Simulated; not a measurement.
Input and command of a plane-wave DFT calculation:

```yaml
crystal:
  lattice:
    - [4.7849993258, 0.0, 0.0]
    - [-2.3924996629, 4.1439309732, 0.0]
    - [0.0, 0.0, 7.799]
  atoms:
    - { symbol: Ti, position: [0.3333333333, 0.6666666667, 0.067], spin: -0.57 }
    - { symbol: Ti, position: [0.6666666667, 0.3333333333, 0.567], spin: -0.57 }
    - { symbol: Ti, position: [0.3333333333, 0.6666666667, 0.433], spin: -0.57 }
    - { symbol: Ti, position: [0.6666666667, 0.3333333333, 0.933], spin: -0.57 }
    - { symbol: Fe, position: [0.8293, 0.6586, 0.25], spin: 1.9 }
    - { symbol: Fe, position: [0.1707, 0.8293, 0.75], spin: 1.9 }
    - { symbol: Fe, position: [0.3414, 0.1707, 0.25], spin: 1.9 }
    - { symbol: Fe, position: [0.1707, 0.3414, 0.75], spin: 1.9 }
    - { symbol: Fe, position: [0.8293, 0.1707, 0.25], spin: 1.9 }
    - { symbol: Fe, position: [0.6586, 0.8293, 0.75], spin: 1.9 }
    - { symbol: Fe, position: [0.0, 0.0, 0.0], spin: 1.77 }
    - { symbol: Fe, position: [0.0, 0.0, 0.5], spin: 1.77 }
basis:
  ecutwfc: 420
kpoints:
  mp_grid: { grid: [12, 12, 6] }
hamiltonian:
  xc: pbe
scf:
  occupations: { method: gaussian, width: 0.1 }
output:
  forces: true
  stress: true
  eigenvalues: true
  populations: true
  write_density: true
  write_potential: true
  elf: true
  volumetric_format: npy
magnetization:
  spin_polarized: true
relax:
  adjacent_minimum: "off"
  f_tol: 0.01
  max_steps: 80
  cell: { stress_tol: 0.05 }
```

```bash
dft run input.yaml --threads 1 --pin off --max-ram 2560MiB --backend cpu --events-out ev --progress --plain --runs-dir out
```

Processor: Intel(R) Xeon(R) 6975P-C (Granite Rapids), 1 thread, on a host shared with other jobs.

How long does it run, and how much memory does it take?

About 11 min on 1 thread of Intel(R) Xeon(R) 6975P-C (Granite Rapids) (shared host), peak memory 2 GiB. It solves 116 bands at 76 k points (the mesh reduced by the symmetry that the task leaves, which can be less than the crystal's) with about 2971 plane waves (on the last cell), in 53 SCF iterations over 5 ionic steps.
